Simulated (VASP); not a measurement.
# AlGaN2 (P3m1) in VASP: notebook

The runs below take AlGaN2 through single point, relaxation of cell and atoms, with PBE.

Program: VASP 6.6.1. These are calculated values, not measurements. Logs are shortened: lines on timing, memory, paths and dates and some standing lists are left out, and cuts for length are marked.

## (1) The crystal as given

It takes space group P3m1 (No. 156, trigonal). The conventional cell has a = 3.172 Å, b = 3.172 Å, c = 5.143 Å, α = 90.00°, β = 90.00°, γ = 120.00°. Around Al (site symmetry 3m) lie 4 N at 1.91 to 1.92 Å. Around Ga (site symmetry 3m) lie 4 N at 1.95 to 1.98 Å. Around N (site symmetry 3m) lie 3 Al at 1.92 Å and 1 Ga at 1.98 Å. N (site symmetry 3m) has 1 Al at 1.91 Å and 3 Ga at 1.95 Å as nearest neighbours.

The cell comes from a database or a generator and needn't be the stable form of this composition.

## (2) Single point, PBE

Contents of INCAR:

```
PREC = Accurate
ENCUT = 520
EDIFF = 1E-7
ISMEAR = 0
SIGMA = 0.02
LREAL = False
LASPH = True
NELM = 100
ALGO = Normal
ISIF = 2
LWAVE = False
LCHARG = True
GGA = PE
LELF = True
LVHAR = True
NBANDS = 21
```

Contents of KPOINTS:

```
Automatic mesh
0
Gamma
  9 9 6
```

Contents of POSCAR:

```
AlGaN2
1.0
    3.1722319742      0.0000000000      0.0000000000
   -1.5861159871      2.7472334764      0.0000000000
    0.0000000000      0.0000000000      5.1427496211
Al Ga N
1 1 2
Direct
    0.0000000000      0.0000000000      0.9992804425
    0.6666666667      0.3333333333      0.4972519677
    0.6666666667      0.3333333333      0.1116868660
    0.0000000000      0.0000000000      0.6281807137
```

Potentials or basis: VASP PAW PBE potentials, release 64 (Al, Ga_d, N).

On the command line:

```bash
$ cat potpaw_PBE.64/Al/POTCAR potpaw_PBE.64/Ga_d/POTCAR potpaw_PBE.64/N/POTCAR > POTCAR
$ mpirun -np 1 vasp_std > vasp.out
```

OUTCAR:

```text
PREC = Accurate
   ENCUT = 520
   EDIFF = 1E-7
   ISMEAR = 0
   LREAL = False
   LASPH = True
   NELM = 100
   ISIF = 2
   GGA = PE

 ion  position               nearest neighbor table
   1  0.000  0.000  0.999-   4 1.91   3 1.92   3 1.92   3 1.92
   2  0.667  0.333  0.497-   4 1.95   4 1.95   4 1.95   3 1.98
   3  0.667  0.333  0.112-   1 1.92   1 1.92   1 1.92   2 1.98
   4  0.000  0.000  0.628-   1 1.91   2 1.95   2 1.95   2 1.95

  LATTYP: Found a hexagonal cell.
 ALAT       =     3.1722319742
 C/A-ratio  =     1.6211770334

  Lattice vectors:

 A1 = (   3.1722319742,   0.0000000000,   0.0000000000)
 A2 = (  -1.5861159871,   2.7472334764,   0.0000000000)
 A3 = (   0.0000000000,   0.0000000000,   5.1427496211)

Analysis of symmetry for initial positions (statically):
=====================================================================
 Subroutine PRICEL returns:
 Original cell was already a primitive cell.

 Routine SETGRP: Setting up the symmetry group for a
 hexagonal supercell.

 Subroutine GETGRP returns: Found  6 space group operations
 (whereof  6 operations were pure point group operations)
 out of a pool of 24 trial point group operations.

The static configuration has the point symmetry C_3v.

Analysis of symmetry for dynamics (positions and initial velocities):
=====================================================================
 Subroutine PRICEL returns:
 Original cell was already a primitive cell.

 Routine SETGRP: Setting up the symmetry group for a
 hexagonal supercell.

 Subroutine GETGRP returns: Found  6 space group operations
 (whereof  6 operations were pure point group operations)
 out of a pool of 24 trial point group operations.

The dynamic configuration has the point symmetry C_3v.

 Subroutine INISYM returns: Found  6 space group operations
 (whereof  6 operations are pure point group operations),
 and found     1 'primitive' translations

----------------------------------------------------------------------------------------

                                     Primitive cell

  volume of cell :      44.8184

  direct lattice vectors                    reciprocal lattice vectors
     3.172231974  0.000000000  0.000000000     0.315235458  0.182001277  0.000000000
    -1.586115987  2.747233476  0.000000000     0.000000000  0.364002553  0.000000000
     0.000000000  0.000000000  5.142749621     0.000000000  0.000000000  0.194448510

  length of vectors
     3.172231974  3.172231974  5.142749621     0.364002553  0.364002553  0.194448510

  position of ions in fractional coordinates (direct lattice)
     0.000000000  0.000000000  0.999280443
     0.666666667  0.333333333  0.497251968
     0.666666667  0.333333333  0.111686866
     0.000000000  0.000000000  0.628180714

  ion indices of the primitive-cell ions
   primitive index   ion index
                 1           1
                 2           2
                 3           3
                 4           4

----------------------------------------------------------------------------------------

 KPOINTS: Automatic mesh

Automatic generation of k-mesh.
 Grid dimensions read from file:
 generate k-points for:    9    9    6

 Generating k-lattice:

  Cartesian coordinates                     Fractional coordinates (reciprocal lattice)
     0.035026162  0.020222364  0.000000000     0.111111111 -0.000000000  0.000000000
     0.000000000  0.040444728  0.000000000     0.000000000  0.111111111  0.000000000
     0.000000000  0.000000000  0.032408085     0.000000000  0.000000000  0.166666667

  Length of vectors
     0.040444728  0.040444728  0.032408085

  Shift w.r.t. Gamma in fractional coordinates (k-lattice)
     0.000000000  0.000000000  0.000000000

 Subroutine IBZKPT returns following result:
 ===========================================

 Found     62 irreducible k-points:

 Following reciprocal coordinates:
            Coordinates               Weight
  0.000000  0.000000  0.000000      1.000000
  0.111111  0.000000  0.000000      6.000000
  0.222222  0.000000  0.000000      6.000000
  0.333333  0.000000  0.000000      6.000000
  0.444444  0.000000  0.000000      6.000000
  0.111111  0.111111  0.000000      6.000000
[... 16 lines left out ...]
  0.222222  0.111111  0.166667     12.000000
 -0.111111  0.333333  0.166667     12.000000
 [... further k-points ...]
   k-points           NKPTS =     62   k-points in BZ     NKDIM =     62   number of bands    NBANDS=     21
   number of dos      NEDOS =    301   number of ions     NIONS =      4
   total plane-waves  NPLWV =  23040
   dimension x,y,z NGX =    24 NGY =   24 NGZ =   40
   dimension x,y,z NGXF=    48 NGYF=   48 NGZF=   80
   ions per type =               1   1   2
   NGX,Y,Z   is equivalent  to a cutoff of  12.58, 12.58, 12.93 a.u.
   NGXF,Y,Z  is equivalent  to a cutoff of  25.16, 25.16, 25.86 a.u.
 SYSTEM =  unknown system
   PREC   = accura    normal or accurate (medium, high low for compatibility)
   ISTART =      0    job   : 0-new  1-cont  2-samecut
   ICHARG =      2    charge: 1-file 2-atom 10-const
   ISPIN  =      1    spin polarized calculation?
   LNONCOLLINEAR =      F non collinear calculations
   LSORBIT =      F    spin-orbit coupling
   LASPH  =      T    aspherical Exc in radial PAW
   ENCUT  =  520.0 eV  38.22 Ry    6.18 a.u.   5.90  5.90  9.56*2*pi/ulx,y,z
   NELM   =    100;   NELMIN=  2; NELMDL= -5     # of ELM steps
   EDIFF  = 0.1E-06   stopping-criterion for ELM
   LREAL  =      F    real-space projection
   EDIFFG = 0.1E-05   stopping-criterion for IOM
   NSW    =      0    number of steps for IOM
   IBRION =     -1    ionic relax: 0-MD 1-quasi-New 2-CG
   NFREE  =      0    steps in history (QN), initial steepest desc. (CG)
   ISIF   =      2    stress and relaxation
   ISYM   =      2    0-nonsym 1-usesym 2-fastsym
   POTIM  = 0.5000    time-step for ionic-motion
   TEBEG  =    0.0;   TEEND  =   0.0 temperature during run
   PSTRESS=    0.0 pullay stress
   NELECT =      26.0000    total number of electrons
   NUPDOWN=      -1.0000    fix difference up-down
   EMIN   =  10.00;   EMAX   =-10.00  energy-range for DOS
   EFERMI =   0.00;   METHOD = LEGACY
   ISMEAR =     0;   SIGMA  =   0.02  broadening in eV -4-tet -1-fermi 0-gaus
   EFERMI_NEDOS =   21; number of points for ismear=-14 and -15
   IALGO  =     38    algorithm
   IMIX   =      4    mixing-type and parameters
     AMIX     =   0.40;   BMIX     =  1.00
     AMIX_MAG =   1.60;   BMIX_MAG =  1.00
  volume/ion in A,a.u.               =      11.20        75.61
  Fermi-wavevector in a.u.,A,eV,Ry     =   1.365360  2.580157 25.364105  1.864209
  Thomas-Fermi vector in A             =   2.491596
   LORBIT       =      0    0 simple, 1 ext, 2 COOP (PROOUT), +10 PAW based schemes
   GGA     = PE    functional components
   LHFCALC =     F    Hartree Fock is set to
   AEXX    =    0.0000 exact exchange contribution
   IVDW    =     0    specifies the selected vdW correction
   LEPSILON=     F    determine dielectric tensor
   LRPA    =     F    only Hartree local field effects (RPA)
 non-spin polarized calculation
 Gauss-broadening in eV      SIGMA  =   0.02
  energy-cutoff  :      520.00
  volume of cell :       44.82
 maximum number of plane-waves:      1222
   NGX = 11   NGY = 11   NGZ = 19

 number of electron      26.0000006 magnetization

 Free energy of the ion-electron system (eV)
  ---------------------------------------------------
  ext. energy  EPLUGINS =         0.00000000
  ---------------------------------------------------
  free energy    TOTEN  =       -27.01528452 eV

  energy without entropy =      -27.01528452  energy(sigma->0) =      -27.01528452

 E-fermi :   5.6428     XC(G=0): -11.1911

 val. band max:        5.5140508180   @ k =   0.0000   0.0000   0.0000
 cond. band min:       8.2075379999   @ k =   0.0000   0.0000   0.0000
 fundamental gap:      2.6934871819
 Fermi energy:         5.6428475182

 k-point     1 :       0.0000    0.0000    0.0000
  band No.  band energies     occupation
      1      -9.9630      2.00000
      2      -8.7567      2.00000
      3      -7.6238      2.00000
      4      -7.6238      2.00000
      5      -7.3721      2.00000
      6      -7.3721      2.00000
[... 13 lines left out ...]
     20      17.5723      0.00000
     21      17.5723      0.00000

 k-point     2 :       0.1111    0.0000    0.0000
  band No.  band energies     occupation
      1      -9.8339      2.00000
      2      -8.7176      2.00000
      3      -7.6019      2.00000
      4      -7.6002      2.00000
      5      -7.3887      2.00000
      6      -7.3728      2.00000
[... 13 lines left out ...]
     20      17.4952      0.00000
     21      17.7559      0.00000

 k-point     3 :       0.2222    0.0000    0.0000
  band No.  band energies     occupation
      1      -9.5039      2.00000
      2      -8.6177      2.00000
      3      -7.5501      2.00000
      4      -7.5142      2.00000
      5      -7.4043      2.00000
      6      -7.3695      2.00000
[... 13 lines left out ...]
     20      17.0947      0.00000
     21      18.1757      0.00000
[... 457 lines left out ...]
 k-point    23 :       0.2222    0.1111    0.1667
  band No.  band energies     occupation
      1      -9.2251      2.00000
      2      -8.5140      2.00000
      3      -7.5353      2.00000
      4      -7.4746      2.00000
      5      -7.3889      2.00000
      6      -7.2792      2.00000
[... 13 lines left out ...]
     20      17.0067      0.00000
     21      18.6745      0.00000

 k-point    24 :      -0.1111    0.3333    0.1667
  band No.  band energies     occupation
      1      -9.2302      2.00000
      2      -8.5078      2.00000
      3      -7.5333      2.00000
      4      -7.4631      2.00000
      5      -7.3936      2.00000
      6      -7.2793      2.00000
[... 13 lines left out ...]
     20      17.0837      0.00000
     21      18.6851      0.00000

 [... further k-points ...]

------------------------ aborting loop because EDIFF is reached ----------------------------------------

  FORCE on cell =-STRESS in cart. coord.  units (eV):
  Direction    XX          YY          ZZ          XY          YZ          ZX
  --------------------------------------------------------------------------------------
  -------------------------------------------------------------------------------------
  Total       -0.0337037     -0.0337037     -0.0088741      0.0000000     -0.0000000      0.0000000
  in kB       -1.2048491     -1.2048491     -0.3172351      0.0000000     -0.0000000      0.0000000
  external PRESSURE =      -0.9089778 kB  Pullay stress =       0.0000000 kB

 VOLUME and BASIS-vectors are now :
 -----------------------------------------------------------------------------
  energy-cutoff  :      520.00
  volume of cell :       44.82
      direct lattice vectors                 reciprocal lattice vectors
     3.172231974  0.000000000  0.000000000     0.315235458  0.182001277  0.000000000
    -1.586115987  2.747233476  0.000000000     0.000000000  0.364002553  0.000000000
     0.000000000  0.000000000  5.142749621     0.000000000  0.000000000  0.194448510

 POSITION                                       TOTAL-FORCE (eV/Angst)
 -----------------------------------------------------------------------------------
      0.00000      0.00000      5.13905        -0.000000      0.000000     -0.001885
      1.58612      0.91574      2.55724         0.000000      0.000000      0.006598
      1.58612      0.91574      0.57438        -0.000000      0.000000     -0.019271
      0.00000      0.00000      3.23058        -0.000000     -0.000000      0.014558
 -----------------------------------------------------------------------------------
    total drift:                                0.000001      0.000000      0.000127

  FREE ENERGIE OF THE ION-ELECTRON SYSTEM (eV)
  ---------------------------------------------------
  free  energy   TOTEN  =       -27.0152845185 eV

  energy  without entropy=      -27.0152845185  energy(sigma->0) =      -27.01528452
```

It took 31 s on 1 thread of Intel Xeon Platinum 8488C (Sapphire Rapids), shared host; peak memory 0.19 GiB.

What came out:

| Item | Value |
| --- | --- |
| Free energy | -27.0153 eV |
| Pressure | -0.1 GPa |
| Largest force | 0.019 eV/Å |
| Band gap on the k mesh | 2.69 eV, direct |

Forces in eV/Å, atoms in the order of the input:
```
Al   0.000  0.000 -0.002
Ga   0.000  0.000  0.007
N    0.000  0.000 -0.019
N    0.000  0.000  0.015
```

As with any semilocal functional, this PBE gap is likely too small.

## (3) Relaxation of cell and atoms, PBE

Contents of INCAR:

```
SYSTEM = AlGaN2
  PREC = Accurate
  ENCUT = 600
  EDIFF = 1E-7
  ISMEAR = 0
  SIGMA = 0.02
  LREAL = .FALSE.
  LASPH = .TRUE.
  NELM = 100
  ALGO = Fast
  ISIF = 3
  LWAVE = .FALSE.
  LCHARG = .FALSE.
  GGA = PE
  IBRION = 2
  NSW = 100
  EDIFFG = -0.01
```

Contents of KPOINTS:

```
regular mesh
0
G
  9 9 6
  0 0 0
```

Contents of POSCAR:

```
AlGaN2
1.0
    3.1712625819      0.0000000000      0.0000000000
   -1.5856312909      2.7463939580      0.0000000000
    0.0000000000      0.0000000000      5.1398661694
Al Ga N
1 1 2
Direct
    0.0000000000      0.0000000000      0.9992738163
    0.6666666667      0.3333333333      0.4972622620
    0.6666666667      0.3333333333      0.1116579469
    0.0000000000      0.0000000000      0.6282059647
```

Potentials or basis: VASP PAW PBE potentials, release 64 (Al, Ga_d, N).

On the command line:

```bash
$ cat potpaw_PBE.64/Al/POTCAR potpaw_PBE.64/Ga_d/POTCAR potpaw_PBE.64/N/POTCAR > POTCAR
$ mpirun -np 1 vasp_std > vasp.out
```

Wall time 79 s (1 thread of Intel Xeon Platinum 8488C (Sapphire Rapids), shared host); peak memory 0.22 GiB.

The run converged. Its results:

- Free energy: -27.0183 eV
- Energy gained by relaxing: 0.0 meV/atom
- Ionic steps: 2
- Pressure after relaxing: 0.0 GPa
- Largest force after relaxing: 0.006 eV/Å
- Band gap on the k mesh: 2.70 eV, direct

Forces on the atoms (eV/Å):
```
Al   0.000  0.000 -0.005
Ga   0.000  0.000 -0.006
N    0.000  0.000  0.006
N    0.000  0.000  0.005
```

Stress tensor (GPa, compression positive):
```
 0.03  0.00  0.00
 0.00  0.03  0.00
 0.00  0.00 -0.05
```

Final structure:
```yaml
crystal:
  lattice:
    - [3.17055, 0.00000, 0.00000]
    - [-1.58528, 2.74578, 0.00000]
    - [0.00000, 0.00000, 5.14174]
  atoms:
    - { symbol: Al, position: [0.00000, 0.00000, 0.99930] }
    - { symbol: Ga, position: [0.66667, 0.33333, 0.49732] }
    - { symbol: N, position: [0.66667, 0.33333, 0.11149] }
    - { symbol: N, position: [0.00000, 0.00000, 0.62828] }
```

Levels at points of the mesh, in eV from the valence-band top:
```
           k point  band 11  band 12  band 13  band 14  band 15  band 16
(0.00, 0.00, 0.00)    -0.12     0.00     0.00     2.70     5.38     9.53
(0.00, 0.00, 0.50)    -0.89    -0.21    -0.21     4.74     5.48     8.80
```

(Continued in part 2 of 2.)
